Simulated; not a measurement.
# TlSbO3: what symmetry allows forces and stress to be

```
Tl Sb O
1.0
     2.70151    1.55971    7.12354
    -2.70151    1.55971    7.12354
     0.00000   -3.11943    7.12354
Tl Sb O
2 2 6
Direct
  0.61658 0.61658 0.61658
  0.38342 0.38342 0.38342
  0.82954 0.82954 0.82954
  0.17046 0.17046 0.17046
  0.81706 0.47132 0.06126
  0.47132 0.06126 0.81706
  0.06126 0.81706 0.47132
  0.18294 0.52868 0.93874
  0.93874 0.18294 0.52868
  0.52868 0.93874 0.18294
```

The calculation used DFT PBE, scalar-relativistic, plane waves, PAW.

Plane waves to 420 eV, a k mesh through Γ of 6×6×6 on the computed 10-atom cell and Gaussian smearing (0.02 eV); no spin polarisation.

This distorted cell has space group R-3, with 6 operations.

Q: Without a calculation: in which directions can each atom feel a force?

A: A force must be left unchanged by every operation that keeps its atom in place, so it lies in the space that those operations leave fixed. Atoms that the group maps onto each other feel forces of one size.
| atom | site symmetry | operations at the site | equivalent to atom | allowed force (Cartesian) |
| --- | --- | --- | --- | --- |
| Tl1 | 3. | 3 | 1 | along (0.00, 0.00, 1.00) |
| Tl2 | 3. | 3 | 1 | along (0.00, 0.00, 1.00) |
| Sb3 | 3. | 3 | 3 | along (0.00, 0.00, 1.00) |
| Sb4 | 3. | 3 | 3 | along (0.00, 0.00, 1.00) |
| O5 | 1 | 1 | 5 | any direction |
| O6 | 1 | 1 | 5 | any direction |
| O7 | 1 | 1 | 5 | any direction |
| O8 | 1 | 1 | 5 | any direction |
| O9 | 1 | 1 | 5 | any direction |
| O10 | 1 | 1 | 5 | any direction |

That leaves 5 independent force components of 30. A relaxation in this cell that keeps the symmetry moves the atoms in these directions alone.

Q: And the stress tensor?

A: It must be invariant under the point group, which leaves 2 independent components: yz, xz, xy vanish; xx = yy.

Q: Do the computed values obey this?

A: Yes. Forces (eV/Å):
```
Tl1  0.000  0.000  0.634
Tl2  0.000  0.000 -0.634
Sb3  0.000  0.000  3.734
Sb4  0.000  0.000 -3.734
O5   1.975 -1.755 -1.116
O6  -2.507 -0.833 -1.116
O7   0.533  2.588 -1.116
O8  -1.975  1.755  1.116
O9  -0.533 -2.588  1.116
O10  2.507  0.833  1.116
```

Stress (GPa, compression positive, xx yy zz yz xz xy): 8.29 8.29 9.86 0.00 0.00 0.00. The program imposes the same operations on density, forces and stress, so this confirms the analysis and is no independent test of the calculation.

Spin–orbit coupling is left out, which can shift energies with elements as heavy as these.

The PBE single point behind this (10 atoms in its input) needed 20 s of wall time on 2 threads (processor not recorded). The program was a development build.
